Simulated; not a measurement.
# RbYS₂: reading a single point

```
Y Rb S
1.0
     4.01107    0.00000    0.00000
    -2.00554    3.47369    0.00000
    -2.00554    1.15790    7.54620
Y Rb S
1 1 2
Cartesian
  0.0000 2.3158 3.7731
  0.0000 0.0000 0.0000
  -2.0055 3.4737 5.2272
  2.0055 1.1579 2.3189
```

Method: r2SCAN, no spin polarisation; PAW, plane waves to 500 eV, 7×7×7 Γ-centred mesh, fermi-dirac occupations (width 0.1 eV), atoms fixed.

(1) What does the stress say?

(2) What do density and ELF say about some of the short contacts?

(3) Which element gives electrons and which takes them?

(4) Metal or insulator? Give the gap.

Origin: a database entry at a rescaled volume.

## Answers

(1) The pressure is 2.5 GPa (compression positive), so with the atoms held at these fractions the cell would first expand.

(2) Y–S at 2.73 Å: least valence density 0.29 e/Å³ and ELF 0.20 there. Rb–S at 3.28 Å: least valence density 0.09 e/Å³ and ELF 0.05 there, a closed-shell (ionic or weak) contact. These are pseudo-fields; inside the PAW spheres they differ from the all-electron ones.

(3) Bader charges in e: Rb +0.80, Y +2.03, S -1.41. In the mean Y gives up most and S takes most.

(4) The gap is 2.67 eV, indirect (the least direct gap found is 3.34 eV). A semilocal functional usually gives too small a gap.

Run time: the run behind this (4 atoms in its input) took 45 s on one thread (processor not recorded). The program was a development build.
